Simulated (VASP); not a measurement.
# NbN (Fm-3m) in VASP: a series of runs, part 2 of 2

VASP 6.6.1. The steps go on from the part before.

## Step 3: Relaxation of cell and atoms, PBEsol

This run uses another cell than the first one, of 10.49 Å³/atom, 0.992 times its volume.

INCAR

```
PREC     = Accurate       # precision mode
ENCUT    = 600            # plane-wave cutoff, eV
EDIFF    = 1E-7           # SCF threshold, eV
ISMEAR   = 1              # smearing method
SIGMA    = 0.1            # smearing width, eV
LREAL    = F              # projectors in reciprocal space
LASPH    = T              # aspherical terms in the spheres
NELM     = 80             # most SCF steps
ALGO     = Normal         # electronic algorithm
ISIF     = 3              # what is computed and relaxed
LWAVE    = F              # write WAVECAR
LCHARG   = F              # write CHGCAR
GGA      = PS             # functional
IBRION   = 2              # ionic algorithm
NSW      = 90             # ionic steps
EDIFFG   = -0.005         # ionic threshold
```

KPOINTS

```
Automatic mesh
0
Gamma
  14 14 14
```

POSCAR

```
NbN                                     
1.0
   -0.0000000000      2.1887249968      2.1887249968
    2.1887249968      0.0000000000      2.1887249968
    2.1887249968      2.1887249968     -0.0000000000
  Nb              N             
     1     1
Direct
     0.5000000000000000    0.5000000000000000    0.5000000000000000
     0.0000000000000000    0.0000000000000000    0.0000000000000000
```

Potentials or basis: VASP PAW PBE potentials, release 64 (Nb_sv, N).

Launch:

```sh
cat potpaw_PBE.64/Nb_sv/POTCAR potpaw_PBE.64/N/POTCAR > POTCAR
mpirun -np 1 vasp_std > vasp.out
```

OUTCAR:

```text
PREC = Accurate
   ENCUT = 600
   EDIFF = 1E-7
   ISMEAR = 1
   LREAL = F
   LASPH = T
   NELM = 80
   ISIF = 3
   GGA = PS
   IBRION = 2
   NSW = 90
   EDIFFG = -0.005

 ion  position               nearest neighbor table
   1  0.500  0.500  0.500-   2 2.19   2 2.19   2 2.19   2 2.19   2 2.19   2 2.19
   2  0.000  0.000  0.000-   1 2.19   1 2.19   1 2.19   1 2.19   1 2.19   1 2.19

  LATTYP: Found a face centered cubic cell.
 ALAT       =     4.3774499936

  Lattice vectors:

 A1 = (   0.0000000000,   2.1887249968,   2.1887249968)
 A2 = (   2.1887249968,   0.0000000000,   2.1887249968)
 A3 = (   2.1887249968,   2.1887249968,   0.0000000000)

Analysis of symmetry for initial positions (statically):
=====================================================================
 Subroutine PRICEL returns:
 Original cell was already a primitive cell.

 Routine SETGRP: Setting up the symmetry group for a
 face centered cubic supercell.

 Subroutine GETGRP returns: Found 48 space group operations
 (whereof 48 operations were pure point group operations)
 out of a pool of 48 trial point group operations.

The static configuration has the point symmetry O_h .

[... 171 lines left out ...]
  band No.  band energies     occupation
      1     -42.2414      2.00000
      2     -17.9087      2.00000
      3     -17.9087      2.00000
      4     -17.9087      2.00000
      5      -3.6040      2.00000
      6      10.6838      2.00000
      7      10.6838      2.00000
      8      10.6838      2.00000
      9      11.9842      2.00000
     10      11.9842      2.00000
     11      11.9842      2.00000
     12      13.8731      2.07017
     13      13.8731      2.07017
[... 354 lines left out ...]
  band No.  band energies     occupation
      1     -42.1559      2.00000
      2     -18.4673      2.00000
      3     -18.0371      2.00000
      4     -18.0187      2.00000
      5      -2.4088      2.00000
      6       6.7091      2.00000
      7       8.5029      2.00000
      8       8.8951      2.00000
      9      11.6458      2.00000
     10      14.5814     -0.00000
     11      14.8414     -0.00000
     12      16.1801      0.00000
     13      17.7074      0.00000

 [... further k-points ...]
[... 5 lines left out ...]
  --------------------------------------------------------------------------------------
  -------------------------------------------------------------------------------------
  Total        0.0001911      0.0001911      0.0001911     -0.0000000     -0.0000000     -0.0000000
  in kB        0.0146026      0.0146026      0.0146026     -0.0000000     -0.0000000     -0.0000000
  external PRESSURE =       0.0146026 kB  Pullay stress =       0.0000000 kB

 VOLUME and BASIS-vectors are now :
 -----------------------------------------------------------------------------
  energy-cutoff  :      600.00
  volume of cell :       20.97
      direct lattice vectors                 reciprocal lattice vectors
     0.000000000  2.188724997  2.188724997    -0.228443501  0.228443501  0.228443501
     2.188724997  0.000000000  2.188724997     0.228443501 -0.228443501  0.228443501
     2.188724997  2.188724997  0.000000000     0.228443501  0.228443501 -0.228443501

 POSITION                                       TOTAL-FORCE (eV/Angst)
 -----------------------------------------------------------------------------------
      2.18872      2.18872      2.18872         0.000000      0.000000      0.000000
      0.00000      0.00000      0.00000         0.000000      0.000000      0.000000
 -----------------------------------------------------------------------------------
    total drift:                                0.000000      0.000000      0.000000

  FREE ENERGIE OF THE ION-ELECTRON SYSTEM (eV)
  ---------------------------------------------------
  free  energy   TOTEN  =       -21.9014906064 eV

  energy  without entropy=      -21.9007796099  energy(sigma->0) =      -21.90125361

 reached required accuracy - stopping structural energy minimisation
```

CONTCAR:

```text
NbN
   1.00000000000000
     0.0000000000000000    2.1887249968000000    2.1887249968000000
     2.1887249968000000    0.0000000000000000    2.1887249968000000
     2.1887249968000000    2.1887249968000000    0.0000000000000000
  Nb              N
     1     1
Direct
     0.5000000000000000    0.5000000000000000    0.5000000000000000
     0.0000000000000000    0.0000000000000000    0.0000000000000000

  0.00000000E+00  0.00000000E+00  0.00000000E+00
  0.00000000E+00  0.00000000E+00  0.00000000E+00
```

Wall time 43 s (1 thread of Intel Xeon Platinum 8488C (Sapphire Rapids), shared host); peak memory 0.18 GiB.

What came out:

- Free energy: -21.9015 eV
- Pressure after relaxing: 0.0 GPa

Final structure:
```yaml
crystal:
  lattice:
    - [0.00000, 2.18872, 2.18872]
    - [2.18872, 0.00000, 2.18872]
    - [2.18872, 2.18872, 0.00000]
  atoms:
    - { symbol: Nb, position: [0.50000, 0.50000, 0.50000] }
    - { symbol: N, position: [0.00000, 0.00000, 0.00000] }
```

Levels at points of the mesh, in eV from the Fermi level:
```tsv
k point	band 7	band 8	band 9	band 10	band 11	band 12
(0.00, 0.00, 0.00)	-3.32	-3.32	-2.02	-2.02	-2.02	-0.13
(0.50, 0.00, 0.00)	-7.12	-7.12	1.57	1.57	2.09	4.53
(0.50, 0.50, 0.00)	-5.12	-3.98	-3.98	1.66	2.93	2.93
```

Caveat: the relaxation stopped at its first step, so nothing moved; the bands computed are all filled at some k points, so no gap is given; the PAW data sets were made with another functional, which shifts forces and pressure a little.
